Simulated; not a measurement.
TaO2:

```
Ta O
1.0
     5.00715    0.00000    0.00000
     0.00000    5.00715    0.00000
     0.00000    0.00000    2.87610
Ta O
2 4
Direct
  0.50000 0.50000 0.00000
  0.00000 0.00000 0.50000
  0.78528 0.78528 0.00000
  0.21472 0.21472 0.00000
  0.28528 0.71472 0.50000
  0.71472 0.28528 0.50000
```

The cell comes from a database or a generator and needn't be the stable form of this composition.

Program: an electronic-structure code. Alike in all runs: task band structure; potentials or basis built-in PAW; no spin polarisation; cell as given; k mesh 6 × 6 × 9; cutoff (eV) 420; smearing fermi-dirac 0.05 eV.

Order these runs on this cell by their pressure, lowest first.
A. level PBEsol+U; U Ta d U = 6 eV; hubbard projectors ortho-atomic (the default); double counting fll (the default)
B. level PBEsol+U; U Ta d U = 8 eV; hubbard projectors ortho-atomic (the default); double counting fll (the default)
C. level PBEsol+U; U Ta d U = 4 eV; hubbard projectors ortho-atomic (the default); double counting fll (the default)
D. level PBEsol+U; U Ta d U = 2 eV; hubbard projectors ortho-atomic (the default); double counting fll (the default)
E. level PBEsol

E (-8.4 GPa), D (-6.6 GPa), C (-3.9 GPa), A (-2.0 GPa), B (0.2 GPa).

Caveats: the PAW data sets come from PBE, with cores solved anew for the run's functional, which leaves a small shift of forces and pressure; U without spin polarisation on a metal has little footing (some runs).

Wall times with 6 atoms in the input: PBEsol+U band structure (4 runs), 11 to 14 s each; PBEsol band structure, 11 s. They ran on 2 threads of Arm Neoverse V1. Launch command: `dft run input.yaml --threads 2 --pin off --max-ram 5632MiB --backend cpu --events-out ev --progress --plain --runs-dir out`. The times give a sense of scale, and aren't a controlled comparison. The hosts were shared, and the program was a development build.
